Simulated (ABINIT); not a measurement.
# ZnGeAs2 (R3m) in ABINIT: convergence with cutoff

Aim: find how far cutoff must go before the results for ZnGeAs2 settle, at LDA. This setting moves, with any that are tied to it; all else stays.

All numbers are computed with ABINIT 10.8.3 (patched build); they aren't measurements. Logs are shortened: lines on timing, memory, paths and dates and some standing lists are left out, and cuts for length are marked. The log counts tension as positive stress, the text compression.

## (1) The structure

It takes space group R3m (No. 160, trigonal). The conventional cell has a = 4.070 Å, b = 4.070 Å, c = 19.774 Å, α = 90.00°, β = 90.00°, γ = 120.00°. As (site symmetry 3m) has 1 Zn at 2.56 Å and 3 Ge at 2.57 Å as nearest neighbours. As (site symmetry 3m) is surrounded by 1 Ge at 2.42 Å and 3 Zn at 2.42 Å. Around Ge (site symmetry 3m) lie 4 As at 2.42 to 2.57 Å. Zn (site symmetry 3m) has 4 As at 2.42 to 2.56 Å as nearest neighbours.

Measurements of this composition are mostly on another form, of space group No. 122.

## (2) With cutoff 7 Ha

Contents of run.abi:

```
pp_dirpath "./"
pseudos "As.hgh, Ge.hgh, Zn.hgh"

acell 13.223429785 13.223429785 13.223429785
rprim
     0.2908221716     0.1679062591     0.9419288469
    -0.2908221716     0.1679062591     0.9419288469
     0.0000000000    -0.3358125181     0.9419288469
ntypat 3
znucl 33 32 30
natom 4
typat 1 1 2 3
xred
     0.3783600000     0.3783600000     0.3783600000
     0.8706960000     0.8706960000     0.8706960000
     0.9928820000     0.9928820000     0.9928820000
     0.5080620000     0.5080620000     0.5080620000

ecut 7.0

kptopt 1
ngkpt 8 8 8
nshiftk 1
shiftk 0.0 0.0 0.0

ixc 7

nband 12
occopt 6
tsmear 0.1 eV

nstep 100
tolvrs 1.0e-10

iomode 3
prtwf 0
prtden 0
prteig 0
prtebands 0
enunit 1
```

Potentials or basis: HGH LDA.

The run is started by

```bash
$ abinit run.abi > log 2>&1
```

Run time: 22 s. Hardware: 1 thread of Arm Neoverse V2, shared host; peak memory 0.06 GiB.

Results (log left out):

```
Free energy                                           : -483.7371 eV
Largest force                                         : 0.535 eV/Å
Band gap on the k mesh                                : none (metal or under the smearing width)
Valence electrons inside the program's atomic spheres : As 2.32, 2.37; Ge 1.58; Zn 0.68
```

## (3) With cutoff 9 Ha

Edit run.abi of step 2 so:

```diff
@@ -18,3 +18,3 @@
 
-ecut 7.0
+ecut 9.0
```

Potentials or basis: HGH LDA.

The run is started by

```bash
$ abinit run.abi > log 2>&1
```

It took 33 s on 1 thread of Arm Neoverse V2, shared host; peak memory 0.07 GiB.

Results (log left out):

```yaml
Free_energy: -485.6321 eV
Largest_force: 0.419 eV/Å
Band_gap_on_the_k_mesh: none (metal or under the smearing width)
Valence_electrons_inside_the_program's_atomic_spheres: As 2.35, 2.42; Ge 1.60; Zn 0.68
```

## (4) With cutoff 11 Ha

Edit run.abi of step 3 so:

```diff
@@ -18,3 +18,3 @@
 
-ecut 9.0
+ecut 11.0
```

The run is started by

```bash
$ abinit run.abi > log 2>&1
```

Wall time 48 s (1 thread of Arm Neoverse V2, shared host); peak memory 0.07 GiB.

It converged, with:

| Property | Result |
| --- | --- |
| Free energy | -486.3529 eV |
| Largest force | 0.468 eV/Å |
| Band gap on the k mesh | none (metal or under the smearing width) |
| Valence electrons inside the program's atomic spheres | As 2.35, 2.41; Ge 1.60; Zn 0.69 |

## (5) With cutoff 12.5 Ha

Edit run.abi of step 4 so:

```diff
@@ -18,3 +18,3 @@
 
-ecut 11.0
+ecut 12.5
```

The run is started by

```bash
$ abinit run.abi > log 2>&1
```

Run time: 70 s. Hardware: 1 thread of Arm Neoverse V2, shared host; peak memory 0.08 GiB.

It converged, with:

| Property | Result |
| --- | --- |
| Free energy | -486.5818 eV |
| Largest force | 0.460 eV/Å |
| Band gap on the k mesh | none (metal or under the smearing width) |
| Valence electrons inside the program's atomic spheres | As 2.37, 2.42; Ge 1.60; Zn 0.68 |

## (6) With cutoff 15.5 Ha

Edit run.abi of step 5 so:

```diff
@@ -18,3 +18,3 @@
 
-ecut 12.5
+ecut 15.5
```

Potentials or basis: HGH LDA.

The run is started by

```bash
$ abinit run.abi > log 2>&1
```

Run time: 88 s. Hardware: 1 thread of Arm Neoverse V2, shared host; peak memory 0.1 GiB.

It converged, with:

```
Free energy                                           : -486.7480 eV
Largest force                                         : 0.424 eV/Å
Band gap on the k mesh                                : none (metal or under the smearing width)
Valence electrons inside the program's atomic spheres : As 2.36, 2.42; Ge 1.60; Zn 0.68
```

## (7) With cutoff 18 Ha

Edit run.abi of step 6 so:

```diff
@@ -18,3 +18,3 @@
 
-ecut 15.5
+ecut 18.0
```

The run is started by

```bash
$ abinit run.abi > log 2>&1
```

Wall time 2.2 min (1 thread of Arm Neoverse V2, shared host); peak memory 0.11 GiB.

The run converged. Its results:

* Free energy: -486.8035 eV
* Pressure: -8.9 GPa
* Largest force: 0.429 eV/Å
* Band gap on the k mesh: none (metal or under the smearing width)
* Valence electrons inside the program's atomic spheres: As 2.35, 2.42; Ge 1.60; Zn 0.68

## (8) With cutoff 20.5 Ha

Edit run.abi of step 7 so:

```diff
@@ -18,3 +18,3 @@
 
-ecut 18.0
+ecut 20.5
```

The run is started by

```bash
$ abinit run.abi > log 2>&1
```

Run time: 2.4 min. Hardware: 1 thread of Arm Neoverse V2, shared host; peak memory 0.12 GiB.

The run converged. Its results:

| Property | Result |
| --- | --- |
| Free energy | -486.8399 eV |
| Pressure | -8.8 GPa |
| Largest force | 0.428 eV/Å |
| Band gap on the k mesh | none (metal or under the smearing width) |
| Valence electrons inside the program's atomic spheres | As 2.35, 2.42; Ge 1.60; Zn 0.68 |

## (9) With cutoff 24.5 Ha

Edit run.abi of step 8 so:

```diff
@@ -18,3 +18,3 @@
 
-ecut 20.5
+ecut 24.5
```

Potentials or basis: HGH LDA.

The run is started by

```bash
$ abinit run.abi > log 2>&1
```

Run time: 3.1 min. Hardware: 1 thread of Arm Neoverse V2, shared host; peak memory 0.14 GiB.

Results (log left out):

```
Free energy                                           : -486.8741 eV
Pressure                                              : -8.7 GPa
Largest force                                         : 0.428 eV/Å
Band gap on the k mesh                                : none (metal or under the smearing width)
Valence electrons inside the program's atomic spheres : As 2.36, 2.42; Ge 1.60; Zn 0.68
```

## (10) With cutoff 29 Ha

Edit run.abi of step 9 so:

```diff
@@ -18,3 +18,3 @@
 
-ecut 24.5
+ecut 29.0
```

Potentials or basis: HGH LDA.

The run is started by

```bash
$ abinit run.abi > log 2>&1
```

run.abo:

```text
.Version 10.8.3 of ABINIT
 Symmetries : space group R3 m (#160); Bravais hR (rhombohedral)
================================================================================
 Values of the parameters that define the memory need of the present run
     intxc =       0    ionmov =       0      iscf =       7    lmnmax =       6
     lnmax =       6     mgfft =      72  mpssoang =       3    mqgrid =    3001
     natom =       4  nloc_mem =       1    nspden =       1   nspinor =       1
    nsppol =       1      nsym =       6    n1xccc =       0    ntypat =       3
    occopt =       6   xclevel =       1
       mpw =        4779          nfft =      373248          nkpt =          65
================================================================================
================================================================================

--------------------------------------------------------------------------------
------------- Echo of variables that govern the present computation ------------
--------------------------------------------------------------------------------
 -outvars: echo values of preprocessed input variables --------
            acell      1.3223429785E+01  1.3223429785E+01  1.3223429785E+01 Bohr
              amu      7.49215900E+01  7.26100000E+01  6.53900000E+01
             ecut      2.90000000E+01 Hartree
           enunit           1
                       outvar_i_n : Printing only first  50 k-points.
              ixc           7
                       outvar_i_n : Printing only first  50 k-points.
         kptrlatt        8    0    0      0    8    0      0    0    8
          kptrlen      6.15306651E+01
            natom           4
            nband          12
            ngfft          72      72      72
             nkpt          65
            nstep         100
             nsym           6
           ntypat           3
[... 202 lines left out ...]
 -10.00220   -7.83432   -4.21116    1.24170    1.24170    1.65909    2.63670    3.17944
   3.17944    4.92789    5.41662    5.41662
 prteigrs : prtvol=0 or 1, do not print more k-points.

--- !EnergyTerms
iteration_state     : {dtset: 1, }
comment             : Components of total free energy in Hartree
kinetic             :  6.51460718160555E+00
hartree             :  1.74341654302828E+00
xc                  : -4.76000417463580E+00
Ewald energy        : -1.68560927550435E+01
psp_core            :  7.12133497667925E-01
local_psp           : -6.95580257533568E+00
non_local_psp       :  1.70885225295605E+00
internal            : -1.78928900297571E+01
'-kT*entropy'       : -4.23094808405613E-06
total_energy        : -1.78928942607052E+01
total_energy_eV     : -4.86890456786546E+02
band_energy         : -1.45496278873612E+00
...

 Cartesian components of stress tensor (hartree/bohr^3)
  sigma(1 1)=  3.08864496E-04  sigma(3 2)= -5.04239143E-14
  sigma(2 2)=  3.08864495E-04  sigma(3 1)=  0.00000000E+00
  sigma(3 3)=  2.62438270E-04  sigma(2 1)=  0.00000000E+00

-Cartesian components of stress tensor (GPa)         [Pressure= -8.6318E+00 GPa]
- sigma(1 1)=  9.08710719E+00  sigma(3 2)= -1.48352278E-09
- sigma(2 2)=  9.08710719E+00  sigma(3 1)=  0.00000000E+00
- sigma(3 3)=  7.72120046E+00  sigma(2 1)=  0.00000000E+00

== END DATASET(S) ==============================================================
================================================================================

 -outvars: echo values of variables after computation  --------
            acell      1.3223429785E+01  1.3223429785E+01  1.3223429785E+01 Bohr
           etotal     -1.7892894261E+01
            fcart      1.4981596174E-18  4.1750097439E-19  8.3301414949E-03
                       3.7439057853E-19 -1.0620424778E-18 -7.8829943663E-03
                      -7.3710246975E-19  5.2585586417E-19 -3.1623801909E-03
                      -1.1354477262E-18  1.1868563928E-19  2.7152330623E-03
            rprim      2.9082217160E-01  1.6790625910E-01  9.4192884690E-01
                      -2.9082217160E-01  1.6790625910E-01  9.4192884690E-01
                       0.0000000000E+00 -3.3581251810E-01  9.4192884690E-01
           strten      3.0886449556E-04  3.0886449544E-04  2.6243826952E-04
                      -5.0423914322E-14  0.0000000000E+00  0.0000000000E+00
           xangst     -2.2946864637E-17  2.6475869210E-10  7.4815195514E+00
                       9.1847784868E-17  6.0927286631E-10  1.7216748989E+01
                       3.1194845916E-16  6.9477292747E-10  1.9632799702E+01
                      -3.2880126504E-17  3.5551835474E-10  1.0046188250E+01
             xred      3.7836000000E-01  3.7836000000E-01  3.7836000000E-01
                       8.7069600000E-01  8.7069600000E-01  8.7069600000E-01
                       9.9288200000E-01  9.9288200000E-01  9.9288200000E-01
                       5.0806200000E-01  5.0806200000E-01  5.0806200000E-01
 Calculation completed.
```

Run time: 5.4 min. Hardware: 1 thread of Arm Neoverse V2, shared host; peak memory 0.2 GiB.

Results:

- Free energy: -486.8905 eV
- Pressure: -8.6 GPa
- Largest force: 0.428 eV/Å
- Band gap on the k mesh: none (metal or under the smearing width)
- Valence electrons inside the program's atomic spheres: As 2.36, 2.42; Ge 1.60; Zn 0.68

## (11) Summary

| cutoff | energy less the tightest run (meV/atom) | largest force (eV/Å) | SCF cycles | CPU time (s) | peak memory (GiB) |
| --- | --- | --- | --- | --- | --- |
| 7 Ha | 788.34 | 0.535 | 11 | 22 | 0.06 |
| 9 Ha | 314.58 | 0.419 | 11 | 33 | 0.07 |
| 11 Ha | 134.38 | 0.468 | 12 | 48 | 0.07 |
| 12.5 Ha | 77.17 | 0.460 | 12 | 69 | 0.08 |
| 15.5 Ha | 35.60 | 0.424 | 12 | 88 | 0.1 |
| 18 Ha | 21.73 | 0.429 | 12 | 130 | 0.11 |
| 20.5 Ha | 12.64 | 0.428 | 12 | 140 | 0.12 |
| 24.5 Ha | 4.09 | 0.428 | 12 | 190 | 0.14 |
| 29 Ha | 0.00 | 0.428 | 12 | 330 | 0.2 |

Against the tightest run, the largest force stays within 0.005 eV/Å from 15.5 Ha on. Not settled before the last step: the energy (to 1 meV/atom). The tightest run that finished is the yardstick and may itself not be fully converged.

Caveats: HGH potentials are hard and often keep d shells in the core, so these values are rough.
